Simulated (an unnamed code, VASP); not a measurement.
Given: the input of a run of VASP 6.6.1 on SnTe3.

Contents of INCAR:

```
PREC = Accurate
ENCUT = 520
EDIFF = 1E-7
ISMEAR = -1
SIGMA = 0.05
LREAL = F
LASPH = T
NELM = 100
ALGO = Normal
ISIF = 2
LWAVE = F
LCHARG = F
GGA = PS
NBANDS = 24
```

File KPOINTS:

```
Automatic mesh
0
Gamma
  6 6 6
```

The input POSCAR:

```
SnTe3
1.0
    0.0000000000      3.8612190000      3.8612190000
    3.8612190000      0.0000000000      3.8612190000
    3.8612190000      3.8612190000      0.0000000000
Te Sn
3 1
Direct
    0.5007980000      0.5096270000      0.4881580000
    0.7532820000      0.7468250000      0.7493670000
    0.2405010000      0.2563630000      0.2558820000
   -0.0002900000      0.0001040000     -0.0006580000
```

Potentials or basis: VASP PAW PBE potentials, release 64 (Te, Sn_d).

Launch:

```bash
$ cat potpaw_PBE.64/Te/POTCAR potpaw_PBE.64/Sn_d/POTCAR > POTCAR
$ mpirun -np 1 vasp_std > vasp.out
```

Task: Set up the same calculation for the unnamed code. Potentials there: unnamed-code PAW.

Result: As run (the cutoff follows the program's own potentials):

Contents of input.yaml:

```yaml
crystal:
  lattice:
    - [0.0, 3.861219, 3.861219]
    - [3.861219, 0.0, 3.861219]
    - [3.861219, 3.861219, 0.0]
  atoms:
    - { symbol: Te, position: [0.500798, 0.509627, 0.488158] }
    - { symbol: Te, position: [0.753282, 0.746825, 0.749367] }
    - { symbol: Te, position: [0.240501, 0.256363, 0.255882] }
    - { symbol: Sn, position: [-0.00029, 0.000104, -0.000658] }
hamiltonian:
  xc: pbesol
  pseudopotentials: { kind: paw }
kpoints:
  mp_grid: { grid: [6, 6, 6] }
scf:
  occupations: { method: fermi_dirac, width: 0.05 }
output:
  forces: true
  stress: true
  eigenvalues: true
```

Potentials or basis: unnamed-code PAW.

Launch:

```bash
$ dft run input.yaml --threads 1 --pin off --max-ram 3584MiB --backend cpu --events-out ev --progress --plain --runs-dir out
```

Both were run:

|  | VASP | unnamed code | unnamed code less VASP |
| --- | --- | --- | --- |
| gap on the k mesh at the Fermi level (eV) | none | none | - |
| pressure (GPa) | -2.8 | -2.8 | +0.01 |
| largest component of the traceless stress (GPa) | 0.30 | 0.30 | -0.002 |
| rms of the force components (eV/Å) | 0.043 | 0.043 | +0.0001 |

Atom by atom the forces differ by 0.000 eV/Å (rms over components). A gap of «none» marks a metal or a gap that the smearing closes. The two sets of potentials don't hold the same shells in valence.

Caveats: the PAW data sets were made with another functional, which shifts forces and pressure a little (VASP); the PAW data sets come from PBE, with cores solved anew for the run's functional, which leaves a small shift of forces and pressure (unnamed code). Spin-orbit coupling is left out, which matters for the levels of Te.

Run times:

- unnamed code: 25 s of wall time on 1 thread of an Intel Xeon at 2.3 GHz, started by `dft run input.yaml --threads 1 --pin off --max-ram 3584MiB --backend cpu --events-out ev --progress --plain --runs-dir out`.

Each run was timed once on a host shared with other jobs, which can slow it. A run may also have computed things that aren't shown. The unnamed code was a development build.
